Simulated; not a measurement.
EuS:

```
CELL_PARAMETERS angstrom
0.00000 2.97850 2.97850
2.97850 0.00000 2.97850
2.97850 2.97850 0.00000
ATOMIC_POSITIONS crystal
Eu 0.00000 0.00000 0.00000
S 0.50000 0.50000 0.50000
```

Base run:

| Item | Value |
| --- | --- |
| Program | unnamed code |
| Functional | r2SCAN |
| Potentials or basis | built-in PAW |
| Cutoff | 500 eV (not typed: the program's choice for these potentials) |
| k mesh | 8 × 8 × 8 |
| Occupations | fermi-dirac, width 0.05 eV |
| Spin | collinear spin, ferromagnetic start |
| Starting moments | [7.0, 0.0] μB |

Its results: band gap on the k mesh none (metal or under the smearing width); pressure -2.1 GPa; net moment 6.99 μB per cell; site moments Eu +6.81; S -0.07 μB.

The run is repeated on the same cell with these changes: functional from r2SCAN to RPBE; cutoff from 500 eV (not typed: the program's choice for these potentials) to 420 eV (not typed: the program's choice for these potentials). What comes out?

Band gap on the k mesh none (metal or under the smearing width); pressure -0.2 GPa; net moment 6.99 μB per cell; site moments Eu +6.77; S -0.07 μB.

Caveats: spin-orbit coupling is left out, which moves the levels of the heavy elements; a cell with one magnetic atom can't hold antiferromagnetic order, which such compounds often take; without U or exact exchange the f levels are misplaced, which can close gaps and shift moments and volumes; the PAW data sets come from PBE, with cores solved anew for the run's functional, which leaves a small shift of forces and pressure; the magnetic or orbital state may not be the lowest (some runs).

Of two timed runs behind this (inputs of 2 atoms), the shorter took 5.8 s of wall time and the longer 13 s, on 2 threads of Arm Neoverse V1. For example: RPBE band structure, 5.8 s. Launch command: `dft run input.yaml --threads 2 --pin off --max-ram 5120MiB --backend cpu --events-out ev --progress --plain --runs-dir out`. The hosts were shared with other jobs. The program was a development build.
